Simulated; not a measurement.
Runs of the program on AlPt. It takes space group Pm-3m (No. 221, cubic). Conventional cell: a = 3.092 Å, b = 3.092 Å, c = 3.092 Å, α = 90.00°, β = 90.00°, γ = 90.00°. Pt (site symmetry m-3m) has 8 Al at 2.68 Å as nearest neighbours. Al (site symmetry m-3m) is surrounded by 8 Pt at 2.68 Å. Measurements of this composition are mostly on another form, of space group No. 198.

```csv
level,cutoff (eV),pressure (GPa)
PBEsol,229,(a)
r2SCAN,229,-4.6
PBE,229,-0.2
BLYP,229,6.9
revPBE,229,2.1
LDA,230,(b)
RPBE,229,2.9
```

Alike in all rows: task band structure; potentials or basis all-electron LAPW, scalar-relativistic; no spin polarisation; cell as given; k mesh 9 × 9 × 9; smearing fermi-dirac 0.05 eV; basis error allowed 0.001 eV/atom.

Estimate the missing entries.

(a) -5.7; (b) -9.8.

Timing: 7 timed runs behind this (inputs of 2 atoms) needed 13 to 16 s of wall time each (median 13 s), on one thread of Arm Neoverse V1. The hosts were shared, and the program was a development build.
